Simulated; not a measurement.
Input and command of a plane-wave DFT calculation:

```yaml
crystal:
  lattice:
    - [2.5253163642, -4.3703814541, 0.0]
    - [2.5253163642, 4.3703814541, 0.0]
    - [0.0, 0.0, 7.6666104764]
  atoms:
    - { symbol: Cd, position: [0.8337065361, 0.1662934639, 0.0002367815] }
    - { symbol: Cd, position: [0.1662934639, 0.8337065361, 0.5002367815] }
    - { symbol: Te, position: [0.1671017772, 0.8328982228, 0.8747632185] }
    - { symbol: Te, position: [0.8328982228, 0.1671017772, 0.3747632185] }
basis:
  ecutwfc: 420
kpoints:
  mp_grid: { grid: [8, 8, 4] }
hamiltonian:
  xc: pbe
scf:
  occupations: { method: gaussian, width: 0.05 }
output:
  forces: true
  stress: true
  eigenvalues: true
```

```bash
dft run input.yaml --threads 2 --pin off --max-ram 5120MiB --backend cpu --events-out ev --progress --plain --runs-dir out
```

Processor: Intel(R) Xeon(R) Processor @ 2.70GHz, 2 threads, on a host shared with other jobs.

Task: Estimate time, memory and problem size.

Result: About 16 s on 2 threads of Intel(R) Xeon(R) Processor @ 2.70GHz, on a shared host, peak memory 0.64 GiB. It solves 44 bands at 63 k points (the mesh reduced by the symmetry that the task leaves, which can be less than the crystal's) with about 3343 plane waves, in 7 SCF iterations.
